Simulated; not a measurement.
SeO₂: field gradients at two levels of theory

Cell: a COD entry, ions relaxed with PBE at fixed cell.

Space group P4_2/mbc (No. 135); a = 8.3530, c = 5.0510 Å.

| site | Wyckoff | site symmetry | x | y | z |
| --- | --- | --- | --- | --- | --- |
| Se | 8h | m.. | 0.1301 | 0.2112 | 0.0000 |
| O9 | 8g | ..2 | 0.3684 | 0.8684 | 0.2500 |
| O17 | 8h | m.. | 0.4361 | 0.3261 | 0.0000 |

One atom of each set is listed.

First run. All values are calculated (DFT, PBE, plane waves and PAW, scalar-relativistic, 420 eV cutoff, Γ-centred 3×3×4 k-points, Fermi–Dirac smearing 0.02 eV), not measured.

| site | V_zz (10²¹ V/m²) | η |
| --- | --- | --- |
| Se | -35.4 | 0.23 |
| O9 | -14.46 | 0.94 |
| O17 | 13.39 | 0.32 |

Second run. The same atoms and settings, except that the functional is r2SCAN and the cutoff is 500 eV.

Problem. What does the second run give?

Solution. 

```csv
site,V_zz,η,change of V_zz
Se,-37.9,0.23,-2.48
O9,-15.31,0.91,-0.85
O17,14.15,0.31,+0.76
```

The largest change of V_zz is on Se, from -35.4 to -37.9. In per cent, |V_zz| changes by +7 on Se, +6 on O (all sites that start above 0.5).

For the second run: The largest force is 0.8 eV/Å, so the atoms aren't at the calculated equilibrium and relaxing them would move these values.

Time and hardware: of two timed runs behind this (inputs of 24 atoms), the shorter took 1.8 min of wall time and the longer 4.1 min, on one thread of Arm Neoverse V1. Launch command: `dft run input.yaml --threads 1 --pin off --max-ram 3072MiB --backend cpu --events-out ev --progress --plain --runs-dir out`. The hosts were shared, and the program was a development build.
